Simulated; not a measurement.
The following input was run with an electronic-structure code.

```yaml
crystal:
  lattice:
    - [6.327, 0.0, 0.0]
    - [0.0, 7.377, 0.0]
    - [-2.0236375362, 0.0, 5.8604514435]
  atoms:
    - { symbol: Hf, position: [0.5, 0.33737, 0.25] }
    - { symbol: Hf, position: [0.5, 0.66263, 0.75] }
    - { symbol: Cl, position: [0.2742, 0.6063, 0.0029] }
    - { symbol: Cl, position: [0.7258, 0.6063, 0.4971] }
    - { symbol: Cl, position: [0.7258, 0.3937, 0.9971] }
    - { symbol: Cl, position: [0.2742, 0.3937, 0.5029] }
    - { symbol: Cl, position: [0.2443, 0.1375, 0.0233] }
    - { symbol: Cl, position: [0.7557, 0.1375, 0.4767] }
    - { symbol: Cl, position: [0.7557, 0.8625, 0.9767] }
    - { symbol: Cl, position: [0.2443, 0.8625, 0.5233] }
basis:
  ecutwfc: 420
kpoints:
  mp_grid: { grid: [4, 4, 4] }
hamiltonian:
  xc: pbe
  dispersion: d3bj
scf:
  occupations: { method: gaussian, width: 0.1 }
output:
  forces: true
  stress: true
  eigenvalues: true
```

Run as
```bash
dft run input.yaml --threads 2 --pin off --max-ram 5120MiB --backend cpu --events-out ev --progress --plain --runs-dir out
```

Computed with DFT PBE+D3(BJ), scalar-relativistic, plane waves, PAW.

Part of what the program printed, abridged (final results; tables in files aren't shown):

```
SCF 1 converged in 7 iterations: F = -40098.781587 eV  dr2 = 3.37e-8
SCF converged after 7 iterations
Free energy (F): -40098.781587 eV
Harris-Foulkes:  -40098.781587 eV  (|F-HF|=5.31e-8)
Internal energy: -40098.781587 eV  (E = F + TS)
E sigma→0 (E₀):  -40098.781587 eV
Fermi energy:    4.861785 eV
--- Per-component energies (eV) ---
  E_band       = -888.819229
  E_kinetic    = 2127.934449
  E_local      = -20335.428554  (includes V_loc(G=0)·N_el)
  E_nonlocal   = -2258.549215
  E_hartree    = 9103.130803
  E_xc         = -1454.605372
  E_vxc        = -1505.012142  (∫ρ·V_xc dr)
  E_paw        = -19127.516967  (= ΣΔE_a)
  E_vpaw       = 2875.985080  (= ΣTr[D̂ρ^β])
  E_aug_tail   = 0.000722  (compensation charges beyond the density's cutoff)
  E_ewald      = -8151.745865
  E_disp       = -2.001588  (pairwise vdW)
  E_smearing   =  0.000000  (= −TS)
--- Forces (eV/Å), atoms counted from 1 ---
  atom   1  Hf     0.00000000     0.13337609     0.00000000
  atom   2  Hf     0.00000000    -0.13337609     0.00000000
  atom   3  Cl    -0.17888751     0.12642345     0.00067385
  atom   4  Cl     0.17888751     0.12642345    -0.00067385
  atom   5  Cl     0.17888751    -0.12642345    -0.00067385
  atom   6  Cl    -0.17888751    -0.12642345     0.00067385
  atom   7  Cl    -0.14421336    -0.19646822    -0.18760667
  atom   8  Cl     0.14421336    -0.19646822     0.18760667
  atom   9  Cl     0.14421336     0.19646822     0.18760667
  atom  10  Cl    -0.14421336     0.19646822    -0.18760667
--- Stress (GPa, compression-positive) ---
        1.092213       0.000000       0.345550
        0.000000       1.307167       0.000000
        0.345550       0.000000       1.104308
  P = ⅓ Tr σ = 1.1679 GPa (11.679 kbar)
--- Band table (eV; the first three rows and the last of 30) ---
  k-point 0: bands = ["-58.1405", "-58.1394", "-26.8727", "-26.8444", "-26.8367", "-26.8144", "-26.8064", "-26.8033", "-11.3525", "-10.6892", "-10.6112", "-10.5718", "-10.1138", "-10.0131", "-9.9095", "-9.8947", "-8.0735", "-8.0709", "-8.0685", "-8.0638", "-8.0585", "-8.0559", "-8.0531", "-8.0524", "-8.0491", "-8.0488", "-8.0201", "-8.0165", "-8.0098", "-8.0031", "-1.0750", "-0.7696", "-0.2778", "-0.2178", "0.2251", "0.2300", "0.4577", "0.6431", "0.8398", "1.0431", "1.0896", "1.1440", "1.2145", "1.5823", "1.7312", "1.8153", "1.9138", "2.1148", "2.3012", "2.3825", "2.4674", "2.4840", "2.7979", "2.8474", "6.9292", "7.0451", "7.2693", "7.4015", "7.4237", "7.6502", "9.2437", "9.2948", "9.6518"]
  k-point 1: bands = ["-58.1403", "-58.1396", "-26.8709", "-26.8539", "-26.8283", "-26.8151", "-26.8062", "-26.8035", "-11.2514", "-10.7380", "-10.6631", "-10.5921", "-10.0906", "-10.0056", "-9.9199", "-9.9138", "-8.0724", "-8.0710", "-8.0688", "-8.0652", "-8.0584", "-8.0565", "-8.0523", "-8.0521", "-8.0492", "-8.0490", "-8.0221", "-8.0212", "-8.0062", "-8.0016", "-0.8809", "-0.6856", "-0.2579", "-0.2496", "0.0187", "0.1229", "0.3642", "0.8328", "0.8574", "1.0275", "1.1806", "1.3081", "1.3293", "1.5876", "1.7075", "1.7691", "1.8178", "1.9240", "2.2886", "2.3118", "2.4298", "2.5612", "2.7119", "2.7500", "6.9992", "7.1173", "7.2301", "7.2397", "7.4353", "7.6968", "9.1971", "9.2060", "9.8949"]
  k-point 2: bands = ["-58.1400", "-58.1400", "-26.8646", "-26.8646", "-26.8198", "-26.8198", "-26.8047", "-26.8047", "-10.9987", "-10.9987", "-10.6333", "-10.6333", "-10.0378", "-10.0378", "-9.9266", "-9.9266", "-8.0710", "-8.0710", "-8.0680", "-8.0680", "-8.0576", "-8.0576", "-8.0512", "-8.0512", "-8.0497", "-8.0497", "-8.0247", "-8.0247", "-8.0015", "-8.0015", "-0.7355", "-0.7355", "-0.1232", "-0.1232", "0.0508", "0.0508", "0.6197", "0.6197", "0.8343", "0.8343", "1.0686", "1.0686", "1.5144", "1.5144", "1.7237", "1.7237", "2.0142", "2.0142", "2.2155", "2.2155", "2.5113", "2.5113", "2.6630", "2.6630", "6.9580", "6.9580", "7.2936", "7.2936", "7.5928", "7.5928", "9.1027", "9.1027", "9.9208"]
  k-point 29: bands = ["-58.1400", "-58.1400", "-26.8647", "-26.8647", "-26.8198", "-26.8198", "-26.8046", "-26.8046", "-10.9313", "-10.9313", "-10.6832", "-10.6832", "-10.0856", "-10.0856", "-9.9044", "-9.9044", "-8.0709", "-8.0709", "-8.0681", "-8.0681", "-8.0575", "-8.0575", "-8.0520", "-8.0520", "-8.0493", "-8.0493", "-8.0232", "-8.0232", "-8.0046", "-8.0046", "-0.6694", "-0.6694", "-0.2732", "-0.2732", "0.2032", "0.2032", "0.7835", "0.7835", "0.8645", "0.8645", "0.9679", "0.9679", "1.3905", "1.3905", "1.7392", "1.7392", "1.8057", "1.8057", "2.3440", "2.3440", "2.5565", "2.5565", "2.6718", "2.6718", "6.9975", "6.9975", "7.2163", "7.2163", "7.4332", "7.4332", "9.2458", "9.2458", "9.9580"] ...
```

Self-consistency was reached.

It took 10 s on 2 threads of Arm Neoverse V2, on a shared host, peak memory 0.76 GiB.

The k mesh is coarse. Spin–orbit coupling is left out, which can shift energies with elements as heavy as these.